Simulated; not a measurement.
## TiSi: how the energy converges with the cutoff

TiSi, Cmmm, a = 3.632 Å, b = 4.235 Å, c = 3.804 Å. The structure is a Materials Project entry; whether it is the stable form wasn't checked. The program: PBE, PAW, cutoff varied, Γ-centred 16×16×12 mesh on 2 atoms, Gaussian smearing 0.10 eV; no spin polarisation. Single points at one geometry, the cutoff alone changed; ΔE is the energy at zero smearing over the run at 600 eV (runs within 0.3 meV/atom of it are left out). The runs up to 350 eV lie under the cutoff recommended for these PAW datasets.

| cutoff (eV) | ΔE (meV/atom) |
| --- | --- |
| 200 | 2830.05 |
| 250 | 508.65 |
| 300 | 71.56 |
| 350 | ? |
| 420 | 0.80 |

Assume ΔE falls exponentially with the cutoff, fit y = ln ΔE against x, the cutoff in eV, to the other rows, and predict the missing value.

y = 7.948, 6.232, 4.271, -0.223. Means x = 292.5, y = 4.5570; Σ(Δx)² = 26675, ΣΔxΔy = -996.5; the slope is their ratio. y = 15.48 − 0.03736 x, a factor of ten per 62 eV. At 350 eV this gives ΔE = 11.07 meV/atom. The run gave 6.44, a ratio of 1.72. Between neighbouring rows the decay runs from a factor of ten per 48 eV to one per 77 eV, so one exponential is only a rough guide.

Run times: 7 of the runs behind this (PBE single point; inputs of 2 atoms) took 1.3 to 3.6 s of wall time each (median 1.8 s), on 2 threads (processor not recorded). The program was a development build.
